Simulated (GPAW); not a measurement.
Set up this calculation in GPAW 26.7.0, as an ASE script.

```yaml
Task: single point
Functional: PBE
Potentials_or_basis: GPAW PAW data sets (gpaw-data 1.2.1)
Cutoff: 800 eV
Basis: pw
k_mesh: 10 × 10 × 10
Occupations: gaussian, width 0.019 eV
Spin: no spin polarisation
Maxiter: 150
```

Crystal: SiC (Moissanite 3C).

```
Si C
1.0
     0.00000    2.17900    2.17900
     2.17900    0.00000    2.17900
     2.17900    2.17900    0.00000
Si C
1 1
Direct
  0.00000 0.00000 0.00000
  0.75000 0.75000 0.75000
```

These files were run (other wordings do the same):

run.py

```python
from ase import Atoms
from ase.dft.bandgap import bandgap
from ase.io import write
from ase.units import GPa
from gpaw import GPAW, PW

atoms = Atoms(['Si', 'C'],
              cell=[[0.0, 2.179, 2.179],
                    [2.179, 0.0, 2.179],
                    [2.179, 2.179, 0.0]],
              scaled_positions=[[0.0, 0.0, 0.0],
                                [0.75, 0.75, 0.75]],
              pbc=True)

calc = GPAW(mode=PW(800),
            xc='PBE',
            kpts={'size': (10, 10, 10), 'gamma': True},
            occupations={'name': 'methfessel-paxton', 'order': 0, 'width': 0.019000000000000003},
            nbands=11,
            convergence={'density': 1e-05, 'energy': 1e-05},
            maxiter=150,
            txt='gpaw.txt')
atoms.calc = calc
energy = atoms.get_potential_energy()
forces = atoms.get_forces()
stress = atoms.get_stress()
calc.write('gs.gpw')
write('result.traj', atoms)
print(f'Energy: {energy:.6f} eV')
print('Forces (eV/A):')
print(forces.round(4))
print('Stress (GPa):', (stress / GPa).round(3))
print('Fermi level:', round(calc.get_fermi_level(), 4), 'eV')
print(f'Gap: {bandgap(calc)[0]:.4f} eV, direct: {bandgap(calc, direct=True)[0]:.4f} eV')
```

Potentials or basis: GPAW PAW data sets (gpaw-data 1.2.1), pw.

Launch:

```console
$ OMP_NUM_THREADS=1 python run.py
```

Results of the run:

```yaml
Pressure: 4.5 GPa
Band_gap_on_the_k_mesh: 1.35 eV, indirect (least direct gap 4.54 eV)
```

Run time: 9.6 s on 1 thread of Intel(R) Xeon(R) Platinum 8488C (Sapphire Rapids) (shared host), peak memory 0.15 GiB.
